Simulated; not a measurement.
LaCr2Si2C:

```
CELL_PARAMETERS angstrom
4.02073 0.00000 0.00000
0.00000 4.02073 0.00000
0.00000 0.00000 5.55902
ATOMIC_POSITIONS crystal
La 0.00000 0.00000 0.00000
Cr 0.50000 0.00000 0.50000
Cr 0.00000 0.50000 0.50000
Si 0.50000 0.50000 0.22470
Si 0.50000 0.50000 0.77530
C 0.00000 0.00000 0.50000
```

The cell comes from a database or a generator and needn't be the stable form of this composition.

| Property | Result |
| --- | --- |
| Program | unnamed code |
| Task | single point |
| Functional | PBE |
| Potentials or basis | built-in PAW |
| Cutoff | 420 eV (not typed: the program's choice for these potentials) |
| k mesh | 7 × 7 × 5 |
| Occupations | fermi-dirac, width 0.05 eV |
| Spin | collinear spin, ferromagnetic start |
| Starting moments | [0.0, 3.0, 3.0, 0.0, 0.0, 0.0] μB |

On this cell: pressure -2.5 GPa; largest force 0.605 eV/Å; net moment 2.04 μB per cell; site moments La -0.01; Cr +0.95; Si -0.04; C -0.13 μB; band gap on the k mesh none (metal or under the smearing width).

The same run follows on a disturbed copy (atoms moved at random, drawn with an rms of 0.05 Å):

```
La Cr Si C
1.0
     4.02073    0.00000    0.00000
     0.00000    4.02073    0.00000
     0.00000    0.00000    5.55902
La Cr Si C
1 2 2 1
Direct
  0.00485 0.00046 0.98973
  0.49187 0.99536 0.50215
  0.01477 0.50086 0.49798
  0.49790 0.50204 0.22337
  0.50016 0.49286 0.77389
  0.02457 0.00692 0.51522
```

Q: What does the disturbed cell give?

A: The energy (extrapolated to zero smearing) moves by +25.7 meV/atom; pressure -1.5 GPa; largest force 1.351 eV/Å; net moment 1.93 μB per cell; site moments La -0.01; Cr +0.78, +0.97; Si -0.04; C -0.11 μB; band gap on the k mesh none (metal or under the smearing width).

Forces on the atoms (eV/Å):
```
La  -0.207 -0.084  0.641
Cr   1.201  0.241 -0.163
Cr  -0.568  0.063  0.079
Si   0.395 -0.090  0.652
Si   0.310  0.218 -0.557
C   -1.130 -0.347 -0.652
```

Stress tensor (GPa, compression positive):
```
-0.06  0.00 -0.27
 0.00 -1.09  0.00
-0.27  0.00 -3.39
```

Of two timed runs behind this (PBE single point; inputs of 6 atoms), the shorter took 17 s of wall time and the longer 1.9 min, on 2 threads of Arm Neoverse V1. Launch command: `dft run input.yaml --threads 2 --pin off --max-ram 5120MiB --backend cpu --events-out ev --progress --plain --runs-dir out`. The hosts were shared with other jobs. The program was a development build.
